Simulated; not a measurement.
K2H6PbO6: field gradients at two levels of theory

Cell: a Materials Project structure (computed, not necessarily an observed phase).

Space group R-3:H (No. 148); a = 6.7192, c = 13.2493 Å, γ = 120.00°.

| site | Wyckoff | site symmetry | x | y | z |
| --- | --- | --- | --- | --- | --- |
| K | 6c | 3. | 0.0000 | 0.0000 | 0.7144 |
| H | 18f | 1 | 0.6716 | 0.7875 | 0.5308 |
| Pb | 3a | -3. | 0.0000 | 0.0000 | 0.0000 |
| O | 18f | 1 | 0.6385 | 0.8895 | 0.5728 |

One atom of each set is listed; the run and its k-mesh use a cell of 15 atoms with edges of 5.88, 5.88, 5.88 Å.

First run. Level of theory: DFT, PBE, plane waves and PAW, scalar-relativistic, 420 eV cutoff, Γ-centred 4×4×4 k-points, Fermi–Dirac smearing 0.02 eV.

```
site  V_zz (10²¹ V/m²)     η
   K             -0.44  0.00
   H              3.43  0.06
  Pb             -4.04  0.00
   O            -11.06  0.80
```

Second run. The same atoms and settings, except that the functional is r2SCAN and the cutoff is 500 eV.

Q: Given the first result, estimate the second.

A: 

```csv
site,V_zz,η,change of V_zz
K,-0.47,0.00,-0.03
H,3.35,0.06,-0.08
Pb,-3.49,0.00,+0.55
O,-11.26,0.83,-0.20
```

The largest change of V_zz is on Pb, from -4.04 to -3.49. In per cent, |V_zz| changes by -2 on H, -14 on Pb, +2 on O (all sites that start above 0.5).

Spin–orbit coupling is left out, which by the program's warning shifts gradients at and beside heavy atoms such as Pb by some per cent, and by up to a factor of two.
For the second run: The largest force is 0.5 eV/Å, so the atoms aren't at the calculated equilibrium and relaxing them would move these values.

Of two timed runs behind this (inputs of 15 atoms), the shorter took 6.8 s of wall time and the longer 13 s, on one thread of Intel Xeon 6975P-C (Granite Rapids). Launch command: `dft run input.yaml --threads 1 --pin off --max-ram 2560MiB --backend cpu --events-out ev --progress --plain --runs-dir out`. The hosts were shared with other jobs. The program was a development build.
